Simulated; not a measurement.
Crystal: Nb3B4.

```xyz
7
Lattice="-1.5685 1.6525 7.4100 1.5685 -1.6525 7.4100 1.5685 1.6525 -7.4100" Properties=species:S:1:pos:R:3 pbc="T T T"
Nb    1.5685    0.0000    0.0000
Nb    0.0000    0.0000   12.1524
Nb    0.0000    0.0000    2.6676
B     0.0000    0.0000    9.2477
B     0.0000    0.0000    5.5723
B     0.0000    1.6525    0.8299
B     1.5685    0.0000    6.5801
```

| Quantity | Value |
| --- | --- |
| Program | unnamed code |
| Task | relaxation of cell and atoms |
| Functional | PBEsol |
| Potentials or basis | built-in PAW |
| Cutoff | 420 eV (not typed: the program's choice for these potentials) |
| k mesh | 12 × 12 × 12 |
| Occupations | fermi-dirac, width 0.05 eV |
| Spin | no spin polarisation |

At the start: volume 10.98 Å³/atom.

Problem. How do energy, volume and symmetry change on relaxing?

Solution. It ends after 9 steps and the volume is 10.29 Å³/atom (-6.2 %); space group Immm (No. 71, to 0.05 Å).

The path:
```tsv
step	energy change (eV)	largest force (eV/Å)	volume (Å³)
1	0.0000	2.6901	76.83
2	-0.6370	1.3646	71.29
3	-0.7073	0.5022	71.58
4	-0.7320	0.1461	72.17
5	-0.7343	0.0136	72.06
6	-0.7343	0.0020	72.05
7	-0.7315	0.0018	72.05
8	-0.7316	0.0002	72.04
9	-0.7315	0.0002	72.04
```

Final structure:
```yaml
crystal:
  lattice:
    - [-1.56577, 1.63969, 7.01521]
    - [1.56577, -1.63969, 7.01521]
    - [1.56577, 1.63969, -7.01521]
  atoms:
    - { symbol: Nb, position: [0.00000, 0.50000, 0.50000] }
    - { symbol: Nb, position: [0.81486, 0.81486, 0.00000] }
    - { symbol: Nb, position: [0.18514, 0.18514, 0.00000] }
    - { symbol: B, position: [0.63253, 0.63253, 0.00000] }
    - { symbol: B, position: [0.36747, 0.36747, 0.00000] }
    - { symbol: B, position: [0.56432, 0.06432, 0.50000] }
    - { symbol: B, position: [0.43568, 0.93568, 0.50000] }
```

Caveat: the plane-wave basis is chosen anew once the cell has moved, so the energies of steps on either side of that aren't comparable; the PAW data sets come from PBE, with cores solved anew for the run's functional, which leaves a small shift of forces and pressure.

The PBEsol cell relaxation behind this (7 atoms in its input) needed 79 s (wall time) on 4 threads of Arm Neoverse V2, with a peak memory of 0.8 GiB. The command was `dft run input.yaml --threads 4 --pin off --max-ram 11264MiB --backend cpu --events-out ev --progress --plain --runs-dir out`. The host was shared with other jobs. The program was a development build.
